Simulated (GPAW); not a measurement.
## TaW in GPAW: the effect of target pressure

The system is TaW.

```
W Ta
1.0
     1.61413   -2.30703    0.00000
     1.61413    2.30703    0.00000
     0.00000    0.00000    4.52140
W Ta
1 1
Direct
  0.50000 0.50000 0.50000
  0.00000 0.00000 0.00000
```

The cell comes from a database or a generator and needn't be the stable form of this composition.

Alike in all runs:

| Quantity | Value |
| --- | --- |
| Program | GPAW 26.7.0 |
| Task | relaxation of cell and atoms |
| Functional | PBEsol |
| Potentials or basis | PAW data sets generated in the run's folder for this functional |
| Cutoff | 600 eV |
| Basis | pw |
| k mesh | 7 × 7 × 5 |
| Occupations | fermi-dirac, width 0.05 eV |
| Spin | no spin polarisation |

Each run relaxes the cell or the atoms first.

```csv
target pressure,target pressure,relaxed volume (Å³/atom)
0 GPa,-,16.52
2 GPa,2 GPa,16.40
5 GPa,5 GPa,16.23
10 GPa,10 GPa,15.95
20 GPa,20 GPa,?
30 GPa,30 GPa,15.03
```

**Question.** What does the run with target pressure 20 GPa give?

**Answer.** Relaxed volume 15.46 Å³/atom.

Worked out: In Murnaghan's law V^(-B') rises as a straight line in P. The other rows fit best with B' = 3.3, V0 = 16.52 Å³/atom and B0 = 270 GPa, which gives 15.46 Å³/atom at 20 GPa, against the run's 15.46.

Caveats: the real-space grid changes only in steps as the cell moves.

Run times: 6 timed runs behind this (PBEsol cell relaxation; inputs of 2 atoms) needed 83 s to 2 min of wall time each (median 93 s), on one thread of Arm Neoverse V2. The hosts were shared with other jobs.
